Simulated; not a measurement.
**BW: equation of state with LDA**

BW:

```xyz
4
Lattice="1.5809 -4.2411 0.0000 1.5809 4.2411 0.0000 0.0000 0.0000 3.0951" Properties=species:S:1:pos:R:3 pbc="T T T"
W     1.5809    3.0145    0.7738
W     1.5809   -3.0145    2.3213
B     1.5809    0.5176    0.7738
B     1.5809   -0.5176    2.3213
```

The cell comes from a database or a generator and needn't be the stable form of this composition.

| Property | Result |
| --- | --- |
| Program | unnamed code |
| Task | equation of state |
| Functional | LDA |
| Potentials or basis | built-in PAW |
| Cutoff | 420 eV |
| Density cutoff | 1680 eV |
| k mesh | 9 × 9 × 9 |
| Occupations | fermi-dirac, width 0.05 eV |
| Spin | no spin polarisation |

```yaml
Equilibrium_volume: 10.09 Å³/atom
Bulk_modulus_at_fixed_shape_and_positions: 375 GPa
Pressure_derivative_of_the_bulk_modulus: 4.2
```

Energy against volume, from the lowest point:
| volume (Å³/atom) | energy (meV/atom) |
| --- | --- |
| 9.754 | 12.99 |
| 9.961 | 1.15 |
| 10.169 | 0.00 |
| 10.376 | 8.44 |
| 10.584 | 25.51 |
| 10.791 | 50.35 |
| 10.999 | 82.17 |

All runs of the series together: 20 s on 2 threads of AMD EPYC 7R13 Processor (Zen 3) (shared host).

Caveat: the cell was scaled at fixed shape and fractional positions, which overstates the stiffness of a crystal with free parameters, most of all of layers and chains. The run has no spin-orbit coupling, so splittings on W are missing.
